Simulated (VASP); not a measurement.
# H4CN2O (P-42_1m) in VASP: single point with PBE

Aim: the single point of H4CN2O with PBE.

Program: VASP 6.6.1. These are calculated values, not measurements. Logs are shortened: lines on timing, memory, paths and dates and some standing lists are left out, and cuts for length are marked.

**1. The undisturbed crystal**

The structure is tetragonal, space group P-42_1m (No. 113). Conventional cell: a = 5.578 Å, b = 5.578 Å, c = 4.686 Å, α = 90.00°, β = 90.00°, γ = 90.00°. H (site symmetry m) is surrounded by 1 N at 1.00 Å. Around H (site symmetry m) lie 1 N at 1.00 Å. Around C (site symmetry 2mm) lie 1 O at 1.26 Å and 2 N at 1.34 Å. N (site symmetry m) has 2 H at 1.00 Å as nearest neighbours. O (site symmetry 2mm) has 1 C at 1.26 Å as nearest neighbours.

**2. Single point, PBE (ions relaxed at fixed cell)**

File INCAR:

```
PREC = Accurate ; ENCUT = 520
EDIFF = 1E-6 ; ISMEAR = -1
SIGMA = 0.02 ; LREAL = Auto
LASPH = T ; NELM = 80
ALGO = Normal ; ISIF = 2
LWAVE = F ; LCHARG = F
GGA = PE ; NBANDS = 38
```

File KPOINTS:

```
Automatic mesh
0
Gamma
  4 4 5
```

File POSCAR:

```
H4CN2O
1.0
    5.5780000000      0.0000000000      0.0000000000
    0.0000000000      5.5780000000      0.0000000000
    0.0000000000      0.0000000000      4.6860000000
H C N O
8 2 4 2
Direct
    0.2596980437      0.7596980437      0.2843484922
    0.7596980437      0.7403019563      0.7156515078
    0.7403019563      0.2403019563      0.2843484922
    0.2403019563      0.2596980437      0.7156515078
    0.1437243029      0.6437243029      0.9628435535
    0.6437243029      0.8562756971      0.0371564465
    0.8562756971      0.3562756971      0.9628435535
    0.3562756971      0.1437243029      0.0371564465
    0.0000000000      0.5000000000      0.3301907582
    0.5000000000      0.0000000000      0.6698092418
    0.1460200409      0.6460200409      0.1803414648
    0.6460200409      0.8539799591      0.8196585352
    0.8539799591      0.3539799591      0.1803414648
    0.3539799591      0.1460200409      0.8196585352
    0.0000000000      0.5000000000      0.6017279744
    0.5000000000      0.0000000000      0.3982720256
```

Potentials or basis: VASP PAW PBE potentials, release 64 (H, C, N, O).

Run with:

```sh
$ cat potpaw_PBE.64/H/POTCAR potpaw_PBE.64/C/POTCAR potpaw_PBE.64/N/POTCAR potpaw_PBE.64/O/POTCAR > POTCAR
$ mpirun -np 1 vasp_std > vasp.out
```

OUTCAR:

```text
PREC = Accurate
   ENCUT = 520
   EDIFF = 1E-6
   ISMEAR = -1
   LREAL = Auto
   LASPH = T
   NELM = 80
   ISIF = 2
   GGA = PE

 ion  position               nearest neighbor table
   1  0.260  0.760  0.284-  11 1.02
   2  0.760  0.740  0.716-  12 1.02
   3  0.740  0.240  0.284-  13 1.02
   4  0.240  0.260  0.716-  14 1.02
   5  0.144  0.644  0.963-  11 1.02
   6  0.644  0.856  0.037-  12 1.02
   7  0.856  0.356  0.963-  13 1.02
   8  0.356  0.144  0.037-  14 1.02
   9  0.000  0.500  0.330-  15 1.27  13 1.35  11 1.35
  10  0.500  0.000  0.670-  16 1.27  14 1.35  12 1.35
  11  0.146  0.646  0.180-   5 1.02   1 1.02   9 1.35
  12  0.646  0.854  0.820-   6 1.02   2 1.02  10 1.35
  13  0.854  0.354  0.180-   7 1.02   3 1.02   9 1.35
  14  0.354  0.146  0.820-   8 1.02   4 1.02  10 1.35
  15  0.000  0.500  0.602-   9 1.27
  16  0.500  0.000  0.398-  10 1.27

  LATTYP: Found a simple tetragonal cell.
 ALAT       =     5.5780000000
 C/A-ratio  =     0.8400860523

  Lattice vectors:

 A1 = (   5.5780000000,   0.0000000000,   0.0000000000)
 A2 = (   0.0000000000,   5.5780000000,   0.0000000000)
 A3 = (   0.0000000000,   0.0000000000,   4.6860000000)

Analysis of symmetry for initial positions (statically):
=====================================================================
 Subroutine PRICEL returns:
 Original cell was already a primitive cell.

 Routine SETGRP: Setting up the symmetry group for a
 simple tetragonal supercell.

 Subroutine GETGRP returns: Found  8 space group operations
 (whereof  4 operations were pure point group operations)
 out of a pool of 16 trial point group operations.

The static configuration has the point symmetry S_4 .
 The point group associated with its full space group is D_2d.

Analysis of symmetry for dynamics (positions and initial velocities):
=====================================================================
 Subroutine PRICEL returns:
 Original cell was already a primitive cell.

 Routine SETGRP: Setting up the symmetry group for a
 simple tetragonal supercell.

 Subroutine GETGRP returns: Found  8 space group operations
 (whereof  4 operations were pure point group operations)
 out of a pool of 16 trial point group operations.

The dynamic configuration has the point symmetry S_4 .
 The point group associated with its full space group is D_2d.

[... 122 lines left out ...]
   NSW    =      0    number of steps for IOM
   IBRION =     -1    ionic relax: 0-MD 1-quasi-New 2-CG
   NFREE  =      0    steps in history (QN), initial steepest desc. (CG)
   ISIF   =      2    stress and relaxation
   ISYM   =      2    0-nonsym 1-usesym 2-fastsym
   POTIM  = 0.5000    time-step for ionic-motion
   TEBEG  =    0.0;   TEEND  =   0.0 temperature during run
   PSTRESS=    0.0 pullay stress
   NELECT =      48.0000    total number of electrons
   NUPDOWN=      -1.0000    fix difference up-down
   EMIN   =  10.00;   EMAX   =-10.00  energy-range for DOS
   EFERMI =   0.00;   METHOD = LEGACY
   ISMEAR =    -1;   SIGMA  =   0.02  broadening in eV -4-tet -1-fermi 0-gaus
   EFERMI_NEDOS =   21; number of points for ismear=-14 and -15
   IALGO  =     38    algorithm
   IMIX   =      4    mixing-type and parameters
     AMIX     =   0.40;   BMIX     =  1.00
     AMIX_MAG =   1.60;   BMIX_MAG =  1.00
  volume/ion in A,a.u.               =       9.11        61.49
  Fermi-wavevector in a.u.,A,eV,Ry     =   1.130409  2.136163 17.385847  1.277824
  Thomas-Fermi vector in A             =   2.267105
   LORBIT       =      0    0 simple, 1 ext, 2 COOP (PROOUT), +10 PAW based schemes
   GGA     = PE    functional components
   LHFCALC =     F    Hartree Fock is set to
   AEXX    =    0.0000 exact exchange contribution
   IVDW    =     0    specifies the selected vdW correction
   LEPSILON=     F    determine dielectric tensor
   LRPA    =     F    only Hartree local field effects (RPA)
 non-spin polarized calculation
  energy-cutoff  :      520.00
  volume of cell :      145.80
 maximum number of plane-waves:      3957
 NGX is ok and might be reduce to    42
   NGX = 21   NGY = 21   NGZ = 17

 number of electron      47.9999983 magnetization

 Free energy of the ion-electron system (eV)
  ---------------------------------------------------
  ext. energy  EPLUGINS =         0.00000000
  ---------------------------------------------------
  free energy    TOTEN  =       -97.36758216 eV

  energy without entropy =      -97.36758216  energy(sigma->0) =      -97.36758216

 E-fermi :  -0.6468     XC(G=0):  -7.9387

 val. band max:       -1.1426464001   @ k =   0.0000   0.0000   0.0000
 cond. band min:       3.9815357645   @ k =   0.0000   0.0000   0.0000
 fundamental gap:      5.1241821645
 Fermi energy:        -0.6468173714

 k-point     1 :       0.0000    0.0000    0.0000
  band No.  band energies     occupation
      1     -21.5877      2.00000
      2     -21.3913      2.00000
      3     -18.0714      2.00000
      4     -18.0203      2.00000
      5     -16.9798      2.00000
      6     -16.9798      2.00000
[... 691 lines left out ...]
     35      10.4241      0.00000
     36      10.4241      0.00000
 [bands above 36 left out]

------------------------ aborting loop because EDIFF is reached ----------------------------------------

  FORCE on cell =-STRESS in cart. coord.  units (eV):
  Direction    XX          YY          ZZ          XY          YZ          ZX
  --------------------------------------------------------------------------------------
  -------------------------------------------------------------------------------------
  Total        0.7106213      0.7106213      1.3625626      0.0000000      0.0000000      0.0000000
  in kB        7.8088933      7.8088933     14.9729630      0.0000000      0.0000000      0.0000000
  external PRESSURE =      10.1969165 kB  Pullay stress =       0.0000000 kB

 VOLUME and BASIS-vectors are now :
 -----------------------------------------------------------------------------
  energy-cutoff  :      520.00
  volume of cell :      145.80
      direct lattice vectors                 reciprocal lattice vectors
     5.578000000  0.000000000  0.000000000     0.179275726  0.000000000  0.000000000
     0.000000000  5.578000000  0.000000000     0.000000000  0.179275726  0.000000000
     0.000000000  0.000000000  4.686000000     0.000000000  0.000000000  0.213401622

 POSITION                                       TOTAL-FORCE (eV/Angst)
 -----------------------------------------------------------------------------------
      1.44860      4.23760      1.33246        -0.012373     -0.012373     -0.016221
      4.23760      4.12940      3.35354        -0.012373      0.012373      0.016221
      4.12940      1.34040      1.33246         0.012373      0.012373     -0.016221
      1.34040      1.44860      3.35354         0.012373     -0.012373      0.016221
      0.80169      3.59069      4.51188         0.000700      0.000700      0.018244
      3.59069      4.77631      0.17412         0.000700     -0.000700     -0.018244
[... 8 lines left out ...]
      0.00000      2.78900      2.81970        -0.000000      0.000000      0.323746
      2.78900      0.00000      1.86630        -0.000000      0.000000     -0.323746
 -----------------------------------------------------------------------------------
    total drift:                                0.000000      0.000000     -0.000000

  FREE ENERGIE OF THE ION-ELECTRON SYSTEM (eV)
  ---------------------------------------------------
  free  energy   TOTEN  =       -97.3675821636 eV

  energy  without entropy=      -97.3675821636  energy(sigma->0) =      -97.36758216
```

Run time: 80 s. Hardware: 1 thread of Intel Xeon 6975P-C (Granite Rapids), shared host; peak memory 0.26 GiB.

What came out:

- Free energy: -97.3676 eV
- Pressure: 1.0 GPa
- Largest force: 0.324 eV/Å
- Band gap on the k mesh: 5.12 eV, direct

Forces on the atoms (eV/Å):
```
H   -0.012 -0.012 -0.016
H   -0.012  0.012  0.016
H    0.012  0.012 -0.016
H    0.012 -0.012  0.016
H    0.001  0.001  0.018
H    0.001 -0.001 -0.018
H   -0.001 -0.001  0.018
H   -0.001  0.001 -0.018
C    0.000  0.000 -0.272
C    0.000  0.000  0.272
N    0.030  0.030 -0.023
N    0.030 -0.030  0.023
N   -0.030 -0.030 -0.023
N   -0.030  0.030  0.023
O    0.000  0.000  0.324
O    0.000  0.000 -0.324
```

Stress tensor (GPa, compression positive):
```
0.78 0.00 0.00
0.00 0.78 0.00
0.00 0.00 1.50
```

Caveat: an odd mesh through Γ misses points on the zone boundary, where band edges often lie.
